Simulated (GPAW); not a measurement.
# Re in GPAW: settings compared

One slab, Re, is run at these levels: PBE+D4, revPBE; tasks: relaxation of the atoms, electron localisation function.

All numbers are computed with GPAW 26.7.0; they aren't measurements. Logs are shortened: lines on timing, memory, paths and dates and some standing lists are left out, and cuts for length are marked. The log counts tension as positive stress, the text compression.

**1. The cell of the first run**

The cell holds a slab with vacuum, 5 atoms: a = 2.793 Å, b = 2.793 Å, c = 24.122 Å, α = 90.00°, β = 90.00°, γ = 120.00°.

**2. Relaxation of the atoms, PBE+D4 (the (1 1 1) slab of Re, cut from the database cell, not relaxed)**

run.py

```python
import numpy as np
from ase.calculators.mixing import SumCalculator
from ase.constraints import FixAtoms
from ase.io import read, write
from ase.optimize import BFGS
from dftd4.ase import DFTD4
from gpaw import GPAW, PW

atoms = read('POSCAR')
atoms.pbc = (True, True, False)
atoms.set_constraint(FixAtoms([0, 1]))

calc = GPAW(mode=PW(430),
            xc='PBE',
            kpts={'size': (11, 11, 1), 'gamma': True},
            occupations={'name': 'fermi-dirac', 'width': 0.05},
            nbands=58,
            convergence={'density': 1e-05, 'energy': 1e-05},
            maxiter=75,
            poissonsolver={'dipolelayer': 'xy'},
            symmetry={'extra_ids': [1, 1, 0, 0, 0], 'tolerance': 0.001},
            txt='gpaw.txt')
atoms.calc = SumCalculator([calc, DFTD4(method='pbe')])
opt = BFGS(atoms, trajectory='relax.traj', logfile='-')
done = opt.run(fmax=0.02, steps=100)
calc.write('gs.gpw')
write('result.traj', atoms)
print('Converged:', done)
print('Cell:', atoms.cell.cellpar().round(4))
print('Volume:', round(atoms.get_volume(), 4))
print(atoms.get_scaled_positions().round(5))

v = calc.get_electrostatic_potential().mean(axis=(0, 1))
z = np.arange(len(v)) * atoms.cell[2, 2] / len(v)
ef = calc.get_fermi_level()
np.savetxt('planar.dat', np.c_[z, v], fmt='%.4f')
below, above = np.interp([1.5, atoms.cell[2, 2] - 1.5], z, v) - ef
print(f'Work functions: bottom {below:.4f} eV, top {above:.4f} eV')
print('Dipole moment:', *calc.get_dipole_moment().round(5), 'e A')
```

POSCAR

```
Re
1.0
    2.7930717857      0.0000000000      0.0000000000
   -1.3965358928      2.4188711210      0.0000000000
    0.0000000000      0.0000000000     24.1221342532
Re
5
Direct
    0.6666666667      0.3333333333      0.3109177621
    0.3333333333      0.6666666667      0.4054588811
    0.0000000000      0.0000000000      0.5000000000
    0.6666666667      0.3333333333      0.5945411189
    0.3333333333      0.6666666667      0.6890822379
```

Potentials or basis: GPAW PAW data sets (gpaw-data 1.2.1), pw.

On the command line:

```bash
$ OMP_NUM_THREADS=1 python run.py
```

gpaw.txt:

```text
__  _  _
 | _ |_)|_||  |
 |__||  | ||/\| - 26.7.0

Input parameters:
  mode=PW(ecut=430.0),
  convergence={'density': 1e-05, 'energy': 1e-05},
  kpts=MonkhorstPack(size=(11, 11, 1), gamma=True),
  maxiter=75,
  nbands=58,
  occupations=Occupations(name='fermi-dirac', width=0.05),
  poissonsolver=PoissonSolver(dipolelayer='xy'),
  symmetry=Symmetry(extra_ids=array([1, 1, 0, 0, 0]), tolerance=0.001),
  xc=XC(name='PBE')

Diagonalizing LCAO Hamiltonian
Converting LCAO to pw mode

        Re

           Re

       Re

        Re

           Re

Atoms  # Å, Bohr magnetons
|   | symbol |         x |        y |         z |    initial magnetic moments |
|---|--------|-----------|----------|-----------|-----------------------------|
| 0 |     Re |  1.396536 | 0.806290 |  7.500000 | ( 0.0000,  0.0000,  0.0000) |
| 1 |     Re | -0.000000 | 1.612581 |  9.780534 | ( 0.0000,  0.0000,  0.0000) |
| 2 |     Re |  0.000000 | 0.000000 | 12.061067 | ( 0.0000,  0.0000,  0.0000) |
| 3 |     Re |  1.396536 | 0.806290 | 14.341601 | ( 0.0000,  0.0000,  0.0000) |
| 4 |     Re | -0.000000 | 1.612581 | 16.622134 | ( 0.0000,  0.0000,  0.0000) |

Unit cell  # Å
| periodic |         x |        y |         z |   lengths |     angles |
|----------|-----------|----------|-----------|-----------|------------|
|      yes |  2.793072 | 0.000000 |  0.000000 |  2.793072 |  90.000000 |
|      yes | -1.396536 | 2.418871 |  0.000000 |  2.793072 |  90.000000 |
|       no |  0.000000 | 0.000000 | 24.122134 | 24.122134 | 120.000000 |

Number of symmetries: 6
Symmetry operations  # r_c * U_cc + t_c -> r_c
|   | kind |            matrix            |
|---|------|------------------------------|
| 0 |  σ   |  1, 1, 0,  0,-1, 0,  0, 0, 1 |
| 1 |  E   |  1, 0, 0,  0, 1, 0,  0, 0, 1 |
| 2 |  C3  |  0, 1, 0, -1,-1, 0,  0, 0, 1 |
| 3 |  σ   |  0,-1, 0, -1, 0, 0,  0, 0, 1 |
| 4 |  σ   | -1, 0, 0,  1, 1, 0,  0, 0, 1 |
| 5 |  C3  | -1,-1, 0,  1, 0, 0,  0, 0, 1 |

BZ-sampling:
  Number of BZ points: 121
  Number of IBZ points: 16

  Monkhorst-Pack size: [11, 11, 1]
  Monkhorst-Pack shift: [0, 0, 0]

K-points  # in reciprocal-cell coordinates
|     |                                coordinates |     weight |
|-----|--------------------------------------------|------------|
|   0 | (  0.00000000,   0.00000000,   0.00000000) | 0.00826446 |
|   1 | (  0.09090909,   0.00000000,   0.00000000) | 0.04958678 |
|   2 | (  0.18181818,  -0.09090909,   0.00000000) | 0.04958678 |
|   3 | (  0.18181818,   0.00000000,   0.00000000) | 0.04958678 |
|   4 | (  0.27272727,  -0.09090909,   0.00000000) | 0.09917355 |
|   5 | (  0.27272727,   0.00000000,   0.00000000) | 0.04958678 |
|   6 | (  0.36363636,  -0.18181818,   0.00000000) | 0.04958678 |
|   7 | (  0.36363636,  -0.09090909,   0.00000000) | 0.09917355 |
|   8 | (  0.36363636,   0.00000000,   0.00000000) | 0.04958678 |
|   9 | (  0.36363636,   0.36363636,   0.00000000) | 0.04958678 |
| ... |                                            |            |
|  15 | (  0.45454545,   0.45454545,   0.00000000) | 0.04958678 |

Plane wave coefficients: 3333
Cutoff: 430.0 eV

Spin-components: 1 (collinear spins)
Bands:           58
Projectors:      30
Spin-degeneracy: 2
Datatype:        complex128

Parallelization:
  kpt:    1
  domain: 1
  band:   1

Density:
  Valence electrons: 65.0
  Components: 1
  Grid points: [ 14  14 120]
  Charge: 0.0  # |e|

Potential:
  Grid points: [ 14  14 120]

species:
  Re:
    name:    Rhenium
    Z:       75.0
    valence: 13
    core:    62
    charge:  0.0  # [|e|]
    compensation charges:
      type: gauss
      rc: 0.42  # [Å]
      lmax: 2
    cutoffs:
      filter: 2.40  # [Å]
      core: 2.76  # [Å]
    projectors
    | kind |    occ | energy [eV] | rcut [Å] |
    |------|--------|-------------|----------|
    |   6s |  2.000 |      -5.924 |    1.376 |
    |   5p |  6.000 |     -47.045 |    1.376 |
    |   6p |  0.000 |      -1.325 |    1.376 |
    |   5d |  5.000 |      -5.383 |    1.307 |
    |    s |        |      21.287 |    1.376 |
    |    d |        |      21.828 |    1.307 |

    Using partial waves for Re as LCAO basis

Reference energy: -2268437.777579  # eV

eigensolver:
  PPCG
  Converge bands: occupied
  niter=2

density mixing:
  MSR1-Mixer
  Pratt-step length: 0.05
  Maximum mixing coefficient: 0.75
  Old densities: 10
  SVD Regularization: 0.005
  Good broyden scale: 1.0
  Trust region scale: 1.0
  Backstep threshold: 4.0
  History deletion threshold: 6.0
  Fourier metric: weight=20.0, sigma=0.015

occupation numbers:
  Fermi-Dirac:
    width: 0.0500  # eV

<gpaw.new.pw.poisson.DipoleLayerPWPoissonSolver object>
xc functional:
  name: PBE with 2 nearest neighbor stencil

convergence criteria:
- Maximum integral of absolute [dens]ity change: 1e-05 electrons / valence electron
- Maximum [total energy] change in last 3 cyles: 1e-05 eV / valence electron
- Maximum integral of absolute [eigenst]ate change: 4e-08 eV^2 / valence electron
maximum number of iterations: 75
[... 100 lines left out ...]
           Re

Atoms  # Å, Bohr magnetons
|   | symbol |         x |        y |         z |    initial magnetic moments |
|---|--------|-----------|----------|-----------|-----------------------------|
| 0 |     Re |  1.396536 | 0.806290 |  7.500000 | ( 0.0000,  0.0000,  0.0000) |
| 1 |     Re | -0.000000 | 1.612581 |  9.780534 | ( 0.0000,  0.0000,  0.0000) |
| 2 |     Re | -0.000000 | 0.000000 | 12.061066 | ( 0.0000,  0.0000,  0.0000) |
| 3 |     Re |  1.396536 | 0.806290 | 14.358468 | ( 0.0000,  0.0000,  0.0000) |
| 4 |     Re | -0.000000 | 1.612581 | 16.598495 | ( 0.0000,  0.0000,  0.0000) |
[... 132 lines left out ...]
SCF iterations
|iter     | |      energy | eigst |  dens |
|---------|-|-------------|-------|-------|
|iter:   1| | -139.173456 | -0.78 |       |
|iter:   2| |-1811.340840 | +2.52 | -0.41 |
|iter:   3| | -333.795884 | +2.60 | +0.00 |
|iter:   4| |  -62.286532 | +1.32 | -0.34 |
|iter:   5| |  -60.335238 | +0.50 | -0.77 |
|iter:   6| |  -56.298160 | -0.60 | -0.96 |
|iter:   7| |  -55.732767 | -0.79 | -1.36 |
|iter:   8| |  -55.625171 | -2.09 | -1.66 |
|iter:   9| |  -55.583923 | -2.64 | -1.85 |
|iter:  10| |  -55.651929 | -3.15 | -2.01 |
|iter:  11| |  -55.651661 | -3.15 | -1.83 |
|iter:  12| |  -55.567928 | -3.51 | -1.87 |
|iter:  13| |  -55.559594 | -4.06 | -2.24 |
|iter:  14| |  -55.552993 | -4.10 | -2.39 |
|iter:  15| |  -55.556503 | -4.23 | -2.57 |
|iter:  16| |  -55.557256 | -4.25 | -2.50 |
|iter:  17| |  -55.550759 | -4.60 | -2.50 |
|iter:  18| |  -55.552100 | -5.39 | -3.10 |
|iter:  19| |  -55.550790 | -5.43 | -2.78 |
[... 1092 lines left out ...]
SCF iterations
|iter     | |      energy | eigst |  dens |
|---------|-|-------------|-------|-------|
|iter:   1| |  -55.572396c| -4.17 |       |
|iter:   2| |  -55.572515c| -5.06 | -2.94 |
|iter:   3| |  -55.572155c| -5.74 | -2.94 |
|iter:   4| |  -55.571928c| -6.20 | -3.09 |
|iter:   5| |  -55.571806c| -6.22 | -3.23 |
|iter:   6| |  -55.571771c| -6.18 | -3.45 |
|iter:   7| |  -55.571750c| -6.14 | -3.56 |
|iter:   8| |  -55.571718c| -6.70 | -3.56 |
|iter:   9| |  -55.571717c| -7.01 | -3.92 |
|iter:  10| |  -55.571707c| -6.93 | -3.93 |
|iter:  11| |  -55.571710c| -7.81c| -4.48 |
|iter:  12| |  -55.571709c| -8.05c| -4.46 |
|iter:  13| |  -55.571707c| -8.19c| -4.76 |
|iter:  14| |  -55.571711c| -8.25c| -4.95 |
|iter:  15| |  -55.571709c| -8.32c| -4.76 |
|iter:  16| |  -55.571709c| -9.15c| -5.95c|
[... 48 lines left out ...]
Forces  # eV/Ang
|        x |       y |        z |
|----------|---------|----------|
| -0.00000 | 0.00000 |  1.30562 |  # Re   0
|  0.00000 | 0.00000 | -1.57937 |  # Re   1
| -0.00000 | 0.00000 | -0.00177 |  # Re   2
|  0.00000 | 0.00000 |  0.11476 |  # Re   3
|  0.00000 | 0.00000 |  0.16115 |  # Re   4

# Writing to gs.gpw (mode='')
```

Wall time 14 min (1 thread of Intel Xeon Platinum 8375C at 2.90GHz (Ice Lake), shared host); peak memory 0.24 GiB.

What came out:

```
Free energy                     : -58.3950 eV
Energy gained by relaxing       : 34.2 meV/atom
Ionic steps                     : 13
Band gap on the k mesh          : none (metal or under the smearing width)
Dispersion energy per atom      : -0.561 eV
Dipole across the slab          : 0.01 e·Å
Work function of the upper face : 5.04 eV
Work function of the lower face : 5.25 eV
```

Step by step:
| step | energy change (eV) | largest force (eV/Å) |
| --- | --- | --- |
| 1 | 0.0000 | 1.6548 |
| 2 | -0.0535 | 1.6424 |
| 3 | -0.1161 | 1.6258 |
| 4 | -0.1347 | 1.6230 |
| 5 | -0.1372 | 1.6208 |
| 6 | -0.1450 | 1.6052 |
| 7 | -0.1541 | 1.5807 |
| 8 | -0.1644 | 1.5460 |
| 9 | -0.1681 | 1.5281 |
| 10 | -0.1697 | 1.5131 |
| 11 | -0.1705 | 1.4973 |
| 12 | -0.1709 | 1.4833 |
| 13 | -0.1710 | 1.4779 |

Final structure:
```xyz
5
Lattice="2.7931 0.0000 0.0000 -1.3965 2.4189 0.0000 0.0000 0.0000 24.1221" Properties=species:S:1:pos:R:3 pbc="T T T"
Re    1.3965    0.8063    7.5000
Re    0.0000    1.6126    9.7805
Re    0.0000    0.0000   11.9962
Re    1.3965    0.8063   14.2751
Re    0.0000    1.6126   16.3826
```

Levels at points of the mesh, in eV from the Fermi level:
```
           k point  band 28  band 29  band 30  band 31  band 32  band 33  band 34  band 35  band 36  band 37
(0.00, 0.00, 0.00)    -1.69    -1.69    -1.44    -1.26    -1.26    -1.08    -1.08    -0.10     0.59     1.04
```

Caveat: the cutoff is short for stress and forces, so pressures can be off by a GPa or more; the real-space grid changes only in steps as the cell moves. The run has no spin-orbit coupling, so splittings on Re are missing.

**3. Electron localisation function, revPBE (the (1 1 1) slab of Re, cut from the database cell, not relaxed)**

run.py

```python
from ase.dft.bandgap import bandgap
from ase.io import read, write
from ase.units import Bohr
from gpaw import GPAW, PW
from gpaw.elf import elf_from_dft_calculation

atoms = read('Re.xyz')
atoms.pbc = (True, True, False)

calc = GPAW(mode=PW(450),
            xc='revPBE',
            kpts={'size': (11, 11, 1), 'gamma': True},
            occupations={'name': 'fermi-dirac', 'width': 0.05},
            nbands=58,
            convergence={'density': 1e-05, 'energy': 1e-05},
            maxiter=150,
            poissonsolver={'dipolelayer': 'xy'},
            txt='gpaw.txt')
atoms.calc = calc
energy = atoms.get_potential_energy()
forces = atoms.get_forces()
calc.write('gs.gpw')
write('result.traj', atoms)
print(f'Energy: {energy:.6f} eV')
print('Forces (eV/A):')
print(forces.round(4))
print('Fermi level:', round(calc.get_fermi_level(), 4), 'eV')
print(f'Gap: {bandgap(calc)[0]:.4f} eV, direct: {bandgap(calc, direct=True)[0]:.4f} eV')

# fields on the real-space grid
write('density.cube', atoms, data=calc.get_pseudo_density() * Bohr**3)
write('potential.cube', atoms, data=calc.get_electrostatic_potential())
write('elf.cube', atoms, data=elf_from_dft_calculation(calc).data)
```

Re.xyz

```xyz
5
Lattice="2.7930717857 -0.0000000000 0.0000000000 -1.3965358928 2.4188711210 -0.0000000000 0.0000000000 0.0000000000 24.1221342532" Properties=species:S:1:pos:R:3 pbc="T T T"
Re     1.3965358928      0.8062903737      7.5000000000
Re     0.0000000000      1.6125807473      9.7805335633
Re     0.0000000000      0.0000000000     12.0610671266
Re     1.3965358928      0.8062903737     14.3416006899
Re     0.0000000000      1.6125807473     16.6221342532
```

Potentials or basis: the program's PAW data sets (release 1.2.1) made for this functional, pw.

On the command line:

```bash
$ OMP_NUM_THREADS=1 python run.py
```

Wall time 2 min (1 thread of Arm Neoverse V1, shared host); peak memory 0.23 GiB.

The run converged. Its results:

```yaml
Free_energy: -53.2900 eV
Largest_force: 1.355 eV/Å
Band_gap_on_the_k_mesh: none (metal or under the smearing width)
```

Forces in eV/Å, atoms in the order of the input:
```
Re   0.000  0.000  1.355
Re   0.000  0.000 -1.277
Re   0.000  0.000  0.000
Re   0.000  0.000  1.277
Re   0.000  0.000 -1.355
```

Levels at points of the mesh, in eV from the Fermi level:
| k point | band 30 | band 31 | band 32 | band 33 | band 34 | band 35 |
| --- | --- | --- | --- | --- | --- | --- |
| (0.00, 0.00, 0.00) | -1.53 | -1.08 | -1.08 | -1.03 | -1.03 | -0.15 |

The run has no spin-orbit coupling, so splittings on Re are missing.
